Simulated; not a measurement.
# HgPt on a mismatched substrate

All numbers below come from DFT PBEsol, scalar-relativistic, plane waves, PAW. Settings: 420 eV cutoff, 14×14×12 k-mesh, Gaussian smearing of 0.10 eV, no spin polarisation.

Reference structure (relaxed):

```
CELL_PARAMETERS angstrom
2.97710 0.00000 0.00000
0.00000 2.97710 0.00000
0.00000 0.00000 3.87180
ATOMIC_POSITIONS crystal
Hg 0.00000 0.00000 0.00000
Pt 0.50000 0.50000 0.50000
```

The a-b plane is strained alike in both directions, as on a substrate, while c and the atoms relax within the symmetry that the strain leaves. Stress is positive in compression; energies are free energies at the smearing used, per atom. In a metal the modulus and the response of c depend on the k mesh and the smearing, and in simple metals such as Al they can be off by tens of per cent.

Spin–orbit coupling is left out, which can shift energies with elements as heavy as these.

```
strain (%) c (Å)  σ in plane (GPa)  ΔE (meV/atom)
      -3.0  4.0463              4.78          14.59
      -2.0  3.9883              2.94           6.25
      -1.0  3.9287              1.46           1.56
      +0.0  3.8718             -0.01           0.00
      +1.0  3.8173             -1.41           1.49
      +2.0  3.7626             -2.69           5.85
      +3.0  3.7087             -3.87          12.84
```

**Question.** Get the biaxial modulus twice, from the stresses and from the energies of the innermost pair.

**Answer.** From stress: M = −Δσ/Δε = (1.46 − (-1.41)) / 0.020 = 144 GPa. Two in-plane directions each store σε/2, so the energy density is Mε²: M = (mean ΔE)/(V ε²) = 1.53 meV / (17.158 Å³ × 0.010²) × 0.16022 GPa Å³/meV = 143 GPa. The two agree.

**Question.** How well does Mε², with M from the stresses, predict the outermost points?

**Answer.** 13.8 meV predicted against 14.6 computed at -3.0 %; 13.8 meV predicted against 12.8 computed at +3.0 %. Compression costs more than stretching, the usual sign of bonds that stiffen as they shorten.

**Question.** How does c respond, and up to what thickness can a film with 1 % or 2 % misfit stay coherent on a thick substrate?

**Answer.** c answers with ε_c = −1.44 ε. In an isotropic solid that ratio is 2ν/(1 − ν), so ν = r/(2 + r) = 0.42. A film of thickness h stores Mε²h per area, 14.4 mJ/m² per nm at 1 %. The Matthews–Blakeslee balance for pure edge misfit dislocations, h = b/(8πf(1 + ν)) × (ln(h/b) + 1), with b taken as the in-plane vector a = 2.98 Å, solved by iteration, gives 2.7 nm at f = 1 % and 0.9 nm at 2 %. This is an isotropic estimate in which the moduli cancel; the real Burgers vector, glide system, anisotropy and slow kinetics can shift it by a factor of a few, mostly upward.

Wall time of the runs with 2 atoms in the input, where recorded: PBEsol single point, 6.9 s; PBEsol cell relaxation (6 runs), 20 to 25 s each. They ran on one thread (processor not recorded). The times give a sense of scale, and aren't a controlled comparison. The program was a development build.
